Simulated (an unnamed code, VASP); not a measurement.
One calculation of Ca, two programs

INCAR

```
PREC = Accurate
ENCUT = 600
EDIFF = 1E-7
ISMEAR = 0
SIGMA = 0.01
LREAL = False
LASPH = True
NELM = 80
ALGO = Normal
ISIF = 3
LWAVE = False
LCHARG = False
GGA = PE
IBRION = 2
NSW = 80
EDIFFG = -0.01
```

KPOINTS

```
Automatic mesh
0
Gamma
  12 12 12
```

Contents of POSCAR:

```
Ca
1.0
    0.0000000000      2.5230954306      2.5230954306
    2.5230954306      0.0000000000      2.5230954306
    2.5230954306      2.5230954306      0.0000000000
Ca
1
Direct
    0.0000000000      0.0000000000      0.0000000000
```

Input for the unnamed code:

```yaml
crystal:
  lattice:
    - [0.0, 2.5230954306, 2.5230954306]
    - [2.5230954306, 0.0, 2.5230954306]
    - [2.5230954306, 2.5230954306, 0.0]
  atoms:
    - { symbol: Ca, position: [0.0, 0.0, 0.0] }
basis:
  ecutwfc: 420
kpoints:
  mp_grid: { grid: [12, 12, 12] }
hamiltonian:
  xc: pbe
scf:
  occupations: { method: gaussian, width: 0.01 }
output:
  forces: true
  stress: true
  eigenvalues: true
relax:
  adjacent_minimum: "off"
  f_tol: 0.01
  max_steps: 60
  cell: { stress_tol: 0.1 }
```

Alike in both runs: task relaxation of cell and atoms; functional PBE; k mesh 12 × 12 × 12; occupations gaussian, width 0.01 eV; no spin polarisation.

|  | VASP | unnamed code |
| --- | --- | --- |
| version | VASP 6.6.1 | unnamed code |
| potentials or method | VASP PAW PBE potentials, release 64 (Ca_sv) | scalar-relativistic, plane waves, PAW |
| plane-wave cutoff (eV) | 600 | 420 |
| valence electrons in the cell | 10 | 10 |

The unnamed code gave:

```
gap on the k mesh at the Fermi level, each at its own relaxed structure (eV) : none
relaxed volume (Å³/atom)                                                     : 42.12
relaxed cell length with the largest relative difference (Å)                 : 3.905
energy change over the relaxation (meV/atom)                                 : -184
```

**Question.** What did VASP give for the same quantities?

**Answer.** gap on the k mesh at the Fermi level, each at its own relaxed structure (eV): none; relaxed volume (Å³/atom): 42.25; relaxed cell length with the largest relative difference (Å): 3.909; energy change over the relaxation (meV/atom): -185.

A gap of «none» marks a metal or a gap that the smearing closes.

Caveats: the volume moved by over 15 % (VASP).

Cost of the runs:

- unnamed code: 12 s of wall time on 1 thread (processor not recorded), started by `dft run input.yaml --threads 1 --pin off --max-ram 1331MiB --backend cpu --events-out ev --progress --plain --runs-dir out`.

Each run was timed once on a shared host, so it is rough. The unnamed code's time covers its whole relaxation, of 5 steps. The unnamed code was a development build. These times show the scale of the cost.
